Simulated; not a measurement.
YMoClO4: reading a single point

```
Y Cl Mo O
1.0
     5.06511    3.58214    0.00000
     5.06511   -3.58214    0.00000
     1.99549    0.00000   -6.47435
Y Cl Mo O
2 2 2 8
Cartesian
  4.0145 0.0000 -5.7597
  8.1112 0.0000 -0.7146
  0.5737 0.0000 -1.5395
  11.5521 0.0000 -4.9349
  4.2160 0.0000 -1.7429
  7.9097 0.0000 -4.7315
  4.0617 0.0000 -3.4560
  8.0640 0.0000 -3.0183
  6.2331 0.0000 -5.1601
  5.8926 0.0000 -1.3143
  8.7676 -1.3548 -5.4825
  3.3581 -1.3548 -0.9919
  3.3581 1.3548 -0.9919
  8.7676 1.3548 -5.4825
```

The numbers come from plane-wave PAW DFT: LDA, no spin polarisation, 420 eV, 5×5×4 Γ-centred k points, fermi-dirac occupations (width 0.036 eV). Nothing was relaxed.

Problem. What does the stress say?

Solution. The pressure is -0.2 GPa (compression positive), so with the atoms held at these fractions the cell is close to zero pressure; the forces are large, so a full relaxation may end otherwise.

Problem. Describe some of the short contacts.

Solution. Mo–O at 1.72 Å: least valence density 1.70 e/Å³ and ELF 0.37 there. Y–O at 2.27 Å: least valence density 0.42 e/Å³ and ELF 0.16 there. Cl–Y at 2.68 Å: least valence density 0.30 e/Å³ and ELF 0.18 there. Both are smooth PAW fields, read partly inside the augmentation spheres.

Problem. Is it stable against the elements?

Solution. -2.77 eV an atom against the elements' usual phases (free molecules for gases, crystals otherwise, with no correction for O₂ or N₂), so it is bound against them; other compounds may still compete. Relaxing would lower it.

Problem. Which atom feels the largest force, and which way?

Solution. The largest is on O7 (and as large on other atoms): 0.91 eV/Å, components (-0.12, 0.00, -0.91). It makes 177° with the line to a nearest neighbour, Mo5 at 1.72 Å, pointing away from it.

Problem. How is the charge shared?

Solution. Bader charges in e: Y +2.20, Mo +2.63, Cl -0.70, O -1.08 to -0.98. In the mean Mo gives up most and O takes most.

Problem. What is the band gap?

Solution. The gap is 2.68 eV, indirect (the least direct gap found is 3.09 eV).

Problem. What is the character of the valence top and the conduction bottom?

Solution. Within 0.7 eV of the edges, the states project mainly on Cl p (81 %) and O p (15 %) below the gap and on Mo d (52 %) and O p (30 %) above it.

Origin: a database entry at a rescaled volume.

The run behind this (14 atoms in its input) needed 4.6 min (wall time) on one thread (processor not recorded). The program was a development build.
